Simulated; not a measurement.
## Ge₂Pt under uniaxial strain: field gradients at the nuclei

Cell: an entry of the Crystallography Open Database (COD), ions relaxed with PBE at fixed cell.

```yaml
crystal:
  lattice:
    - [5.77900, 0.00000, 0.00000]
    - [0.00000, 6.19700, 0.00000]
    - [0.00000, 0.00000, 2.91400]
  atoms:
    - { symbol: Ge, position: [0.16570, 0.62806, 0.00000] }
    - { symbol: Ge, position: [0.83430, 0.37194, 0.00000] }
    - { symbol: Ge, position: [0.33430, 0.12806, 0.50000] }
    - { symbol: Ge, position: [0.66570, 0.87194, 0.50000] }
    - { symbol: Pt, position: [0.00000, 0.00000, 0.00000] }
    - { symbol: Pt, position: [0.50000, 0.50000, 0.50000] }
```

Atoms are numbered from 1 in the order listed; like atoms form one site, named after its first atom.

Computed with an electronic-structure code: DFT, PBE, plane waves and PAW, scalar-relativistic, 420 eV cutoff, Γ-centred 8×8×16 k-points, Fermi–Dirac smearing 0.05 eV.

The cell is stretched along z (the third Cartesian axis of the run's cell), x and y held, and the ions relax again each time.

| strain along z (%) | Ge: V along z (10²¹ V/m²) | Pt: V along z (10²¹ V/m²) |
| --- | --- | --- |
| -3 | 9.75 | 11.80 |
| -2 | 9.76 | 13.09 |
| -1 | ? | ? |
| 0 | 9.64 | 15.15 |
| +1 | 9.51 | 15.95 |
| +2 | 9.35 | 16.60 |
| +3 | 9.12 | 17.10 |

**Question.** Estimate the row at -1 % from the others.

**Answer.** Ge: 9.73; Pt: 14.19. Worked for Ge: a straight line through the other 6 rows has a slope of -0.102 × 10²¹ V/m² per per cent of strain and gives 9.64 at -1 %, against 9.73 from the run; over all rows the step per per cent runs from 0.006 at the compressed end to -0.23 at the stretched end, so the response isn't a straight line. Worked for Pt: a straight line through the other 6 rows has a slope of 0.890 × 10²¹ V/m² per per cent of strain and gives 13.91 at -1 %, against 14.19 from the run; over all rows the step per per cent runs from 1.29 at the compressed end to 0.50 at the stretched end, so the response isn't a straight line.

At this cell the PBE pressure is 6 GPa, so with PBE the cell would grow if it were relaxed. With no gap above 0.1 eV, as in a metal, the gradients can converge slowly in k. Spin–orbit coupling is left out, which by the program's warning shifts gradients at and beside heavy atoms such as Pt by some per cent, and by up to a factor of two.

Run times: 7 timed runs behind this (inputs of 6 atoms) took 45 to 58 s of wall time each (median 53 s), on one thread of AMD EPYC 9R45 (Zen 5). Launch command: `dft run input.yaml --threads 1 --pin off --max-ram 3072MiB --backend cpu --events-out ev --progress --plain --runs-dir out`. The hosts were shared, so the times are rough. The program was a development build.
